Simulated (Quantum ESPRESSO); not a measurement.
# BeSe (F-43m) in Quantum ESPRESSO: further runs, part 2 of 4

Quantum ESPRESSO 7.5. Earlier steps stand in the parts before.

## Step 3: Dielectric tensor, PBEsol

Input file pw.in:

```
&CONTROL
  calculation = 'scf'
  prefix = 'pwscf'
  outdir = './tmp'
  pseudo_dir = './pseudo'
  tprnfor = .true.
  tstress = .true.
  disk_io = 'low'
/
&SYSTEM
  ibrav = 0
  A = 3.58503138
  nat = 2
  ntyp = 2
  ecutwfc = 45
  ecutrho = 360
  nbnd = 10
  occupations = 'smearing'
  smearing = 'fd'
  degauss = 0.00367493
/
&ELECTRONS
  conv_thr = 4d-10
  electron_maxstep = 120
  mixing_beta = 0.5
/
ATOMIC_SPECIES
Se    78.9710 se_pbesol_v1.uspp.F.UPF
Be     9.0122 be_pbesol_v1.4.uspp.F.UPF
CELL_PARAMETERS alat
   0.0000000000    0.7071067813    0.7071067813
   0.7071067813    0.0000000000    0.7071067813
   0.7071067813    0.7071067813    0.0000000000
ATOMIC_POSITIONS alat
Se     1.0606601720    1.0606601720    1.0606601720
Be     0.0000000000    0.0000000000    0.0000000000
K_POINTS automatic
6 6 6 1 1 1
```

Input file scf2.in:

```
&CONTROL
  calculation = 'scf'
  prefix = 'pwscf'
  outdir = './tmp'
  pseudo_dir = './pseudo'
  tprnfor = .true.
  tstress = .true.
  disk_io = 'low'
/
&SYSTEM
  ibrav = 0
  A = 3.58503138
  nat = 2
  ntyp = 2
  ecutwfc = 45
  ecutrho = 360
  nbnd = 10
  occupations = 'fixed'
/
&ELECTRONS
  conv_thr = 1d-13
  electron_maxstep = 120
  mixing_beta = 0.5
  startingpot = 'file'
  startingwfc = 'file'
/
ATOMIC_SPECIES
Se    78.9710 se_pbesol_v1.uspp.F.UPF
Be     9.0122 be_pbesol_v1.4.uspp.F.UPF
CELL_PARAMETERS alat
   0.0000000000    0.7071067813    0.7071067813
   0.7071067813    0.0000000000    0.7071067813
   0.7071067813    0.7071067813    0.0000000000
ATOMIC_POSITIONS alat
Se     1.0606601720    1.0606601720    1.0606601720
Be     0.0000000000    0.0000000000    0.0000000000
K_POINTS automatic
6 6 6 1 1 1
```

Input file ph.in:

```
dielectric of BeSe
&INPUTPH
  prefix = 'pwscf'
  outdir = './tmp'
  tr2_ph = 1d-18
  fildyn = 'dyn'
  niter_ph = 90
  alpha_mix(1) = 0.7
  epsil = .true.
  trans = .false.
  zeu = .true.
/
0.0000000000 0.0000000000 0.0000000000
```

Potentials or basis: GBRV 1.5 PBEsol.

The run is started by

```console
OMP_NUM_THREADS=1 pw.x -in pw.in > pw.out
OMP_NUM_THREADS=1 pw.x -in scf2.in > scf2.out
OMP_NUM_THREADS=1 ph.x -in ph.in > ph.out
```

pw.out:

```text
This program is part of the open-source Quantum ESPRESSO suite
     for quantum simulation of materials; please cite
[... 9 lines left out ...]
     --------------------
     sticks:   dense  smooth     PW     G-vecs:    dense   smooth      PW
     Sum        1147     571    187                25509     8873    1639

     Using Slab Decomposition

     bravais-lattice index     =            0
     lattice parameter (alat)  =       6.7747  a.u.
     unit-cell volume          =     219.8672 (a.u.)^3
     number of atoms/cell      =            2
     number of atomic types    =            2
     number of electrons       =        10.00
     number of Kohn-Sham states=           10
     kinetic-energy cutoff     =      45.0000  Ry
     charge density cutoff     =     360.0000  Ry
     scf convergence threshold =      4.0E-10
     mixing beta               =       0.5000
     number of iterations used =            8  plain     mixing
     Exchange-correlation= SLA  PW   PSX  PSC
                           (   1   4  10   8   0   0   0)

     celldm(1)=   6.774727  celldm(2)=   0.000000  celldm(3)=   0.000000
     celldm(4)=   0.000000  celldm(5)=   0.000000  celldm(6)=   0.000000

[... 8 lines left out ...]
               b(3) = (  0.707107  0.707107 -0.707107 )

     PseudoPot. # 1 for Se read from file:
     se_pbesol_v1.uspp.F.UPF
     Pseudo is Ultrasoft + core correction, Zval =  6.0
     Generated by new atomic code, or converted to UPF format
     Using radial grid of  877 points,  6 beta functions with:
                l(1) =   0
                l(2) =   0
                l(3) =   1
                l(4) =   1
                l(5) =   2
                l(6) =   2
     Q(r) pseudized with  8 coefficients,  rinner =    1.300   1.300   1.300
                                                       1.300   1.300

     PseudoPot. # 2 for Be read from file:
     be_pbesol_v1.4.uspp.F.UPF
     Pseudo is Ultrasoft, Zval =  4.0
     Generated by new atomic code, or converted to UPF format
     Using radial grid of  769 points,  6 beta functions with:
                l(1) =   0
                l(2) =   0
                l(3) =   0
                l(4) =   1
                l(5) =   1
                l(6) =   2
     Q(r) pseudized with 10 coefficients,  rinner =    1.000   1.000   1.000
                                                       1.000   1.000

     atomic species   valence    mass     pseudopotential
     Se                6.00    78.97100     Se( 1.00)
     Be                4.00     9.01220     Be( 1.00)

     24 Sym. Ops. (no inversion) found

   Cartesian axes

     site n.     atom                  positions (alat units)
         1        Se     tau(   1) = (   1.0606602   1.0606602   1.0606602  )
         2        Be     tau(   2) = (   0.0000000   0.0000000   0.0000000  )

     number of k points=    28  Fermi-Dirac smearing, width (Ry)=  0.0037
                       cart. coord. in units 2pi/alat
        k(    1) = (   0.0589256   0.0589256   0.0589256), wk =   0.0185185
        k(    2) = (   0.1767767   0.1767767  -0.0589256), wk =   0.0555556
        k(    3) = (   0.2946278   0.2946278  -0.1767767), wk =   0.0555556
        k(    4) = (  -0.2946278  -0.2946278   0.4124790), wk =   0.0555556
        k(    5) = (  -0.1767767  -0.1767767   0.2946278), wk =   0.0555556
        k(    6) = (  -0.0589256  -0.0589256   0.1767767), wk =   0.0555556
[... 20 lines left out ...]
        k(   27) = (   0.2946278   0.2946278   0.2946278), wk =   0.0185185
        k(   28) = (  -0.2946278  -0.2946278   0.8838835), wk =   0.0555556

     Dense  grid:    25509 G-vectors     FFT dimensions: (  45,  45,  45)

     Smooth grid:     8873 G-vectors     FFT dimensions: (  30,  30,  30)

     Initial potential from superposition of free atoms

     starting charge       9.9998, renormalised to      10.0000
     Starting wfcs are    9 randomized atomic wfcs +    1 random wfcs

     Self-consistent Calculation

     iteration #  1     ecut=    45.00 Ry     beta= 0.50
     Davidson diagonalization with overlap
     ethr =  1.00E-02,  avg # of iterations =  4.8

     Threshold (ethr) on eigenvalues was too large:
     Diagonalizing with lowered threshold

     Davidson diagonalization with overlap
     ethr =  3.40E-04,  avg # of iterations =  2.2

     total energy              =     -71.52022073 Ry
     estimated scf accuracy    <       0.03449339 Ry

     iteration #  2     ecut=    45.00 Ry     beta= 0.50
     Davidson diagonalization with overlap
     ethr =  3.45E-04,  avg # of iterations =  1.2
[... 29 lines left out ...]
     total energy              =     -71.52032707 Ry
     estimated scf accuracy    <          7.0E-09 Ry

     iteration #  7     ecut=    45.00 Ry     beta= 0.50
     Davidson diagonalization with overlap
     ethr =  7.00E-11,  avg # of iterations =  2.5

     End of self-consistent calculation

          k = 0.0589 0.0589 0.0589 (  1118 PWs)   bands (ev):

   -92.7007  -8.1800   5.1575   5.7592   5.7592  10.5020  11.0264  11.0264
    11.4848  18.0713

          k = 0.1768 0.1768-0.0589 (  1125 PWs)   bands (ev):

   -92.7007  -7.8073   3.1876   4.7533   5.5575  10.7833  11.4233  11.8626
    13.4520  16.3462
[... 63 lines left out ...]
   -92.7007  -6.7951   0.3579   3.6772   4.4332  10.9978  11.6125  12.9800
    15.2545  17.9189

          k =-0.6482 0.0589 0.0589 (  1125 PWs)   bands (ev):

   -92.7007  -6.3307   0.6597   2.7904   3.1191   8.5658  10.2891  17.3696
    17.3766  20.0329

          k =-0.5303 0.1768-0.0589 (  1118 PWs)   bands (ev):

   -92.7007  -6.5955   1.0425   2.7260   3.3684   9.7926  11.6427  14.2347
    16.0538  19.0581

          k =-0.4125 0.0589 0.0589 (  1114 PWs)   bands (ev):

   -92.7007  -7.1495   2.0395   3.7384   3.8327   9.4664  11.3716  14.3636
    14.6089  17.5230

          k = 0.1768 0.1768 0.1768 (  1116 PWs)   bands (ev):
[... 41 lines left out ...]
   -92.7007  -6.9263   0.1476   4.7787   4.7787  10.3030  11.8310  11.8310
    15.7530  18.9105

          k =-0.2946-0.2946 0.8839 (  1122 PWs)   bands (ev):

   -92.7007  -6.6464   0.1774   3.2841   4.3594  10.6365  12.4490  12.8639
    16.1145  17.4732

     the Fermi energy is     7.2048 ev

!    total energy              =     -71.52032707 Ry
     estimated scf accuracy    <          6.0E-11 Ry
     smearing contrib. (-TS)   =      -0.00000000 Ry
     internal energy E=F+TS    =     -71.52032707 Ry

     The total energy is F=E-TS. E is the sum of the following terms:
     one-electron contribution =     -15.81777538 Ry
     hartree contribution      =       7.63367060 Ry
     xc contribution           =     -34.43440477 Ry
     ewald contribution        =     -28.90181752 Ry

     convergence has been achieved in   7 iterations

     Forces acting on atoms (cartesian axes, Ry/au):

     atom    1 type  1   force =     0.00000000    0.00000000    0.00000000
     atom    2 type  2   force =     0.00000000    0.00000000    0.00000000

     Total force =     0.000000     Total SCF correction =     0.000000

     Computing stress (Cartesian axis) and pressure

          total   stress  (Ry/bohr**3)                   (kbar)     P=       31.30
   0.00021280  -0.00000000  -0.00000000           31.30       -0.00       -0.00
   0.00000000   0.00021280  -0.00000000            0.00       31.30       -0.00
   0.00000000  -0.00000000   0.00021280            0.00       -0.00       31.30

=------------------------------------------------------------------------------=
   JOB DONE.
=------------------------------------------------------------------------------=
```

scf2.out:

```text
This program is part of the open-source Quantum ESPRESSO suite
     for quantum simulation of materials; please cite
[... 9 lines left out ...]
     --------------------
     sticks:   dense  smooth     PW     G-vecs:    dense   smooth      PW
     Sum        1147     571    187                25509     8873    1639
[... 301 lines left out ...]
   0.00021288  -0.00000000   0.00000000           31.32       -0.00        0.00
  -0.00000000   0.00021288  -0.00000000           -0.00       31.32       -0.00
   0.00000000  -0.00000000   0.00021288            0.00       -0.00       31.32

=------------------------------------------------------------------------------=
   JOB DONE.
=------------------------------------------------------------------------------=
```

ph.out:

```text
This program is part of the open-source Quantum ESPRESSO suite
     for quantum simulation of materials; please cite
         "P. Giannozzi et al., J. Phys.:Condens. Matter 21 395502 (2009);
         "P. Giannozzi et al., J. Phys.:Condens. Matter 29 465901 (2017);
         "P. Giannozzi et al., J. Chem. Phys. 152 154105 (2020);
     in publications or presentations arising from this work. More details at

     IMPORTANT: XC functional enforced from input :
[... 189 lines left out ...]
      E*z (       -0.00000        0.00000        1.47760 )

     INITIALIZATION:

     DIELECTRIC CONSTANT AND EFFECTIVE CHARGES:

      Additional routines

=------------------------------------------------------------------------------=
   JOB DONE.
=------------------------------------------------------------------------------=
```

Wall time 66 s (1 thread of Arm Neoverse V1, shared host); peak memory 0.12 GiB.

Results:

- Free energy: -973.0836 eV
- Pressure: 3.1 GPa
- Electronic dielectric tensor (diagonal): 6.17
- Born charges (mean of the diagonal): Se -1.47; Be +1.48 e

Electronic dielectric tensor:
```
6.17 0.00 0.00
0.00 6.17 0.00
0.00 0.00 6.17
```

Born effective charge tensors (e):
atom 1, Se
```
-1.47  0.00  0.00
 0.00 -1.47  0.00
 0.00  0.00 -1.47
```
atom 2, Be
```
1.48 0.00 0.00
0.00 1.48 0.00
0.00 0.00 1.48
```

Caveat: the cell is more than 3 GPa from zero pressure, which shifts response properties.

(Continued in part 3 of 4.)
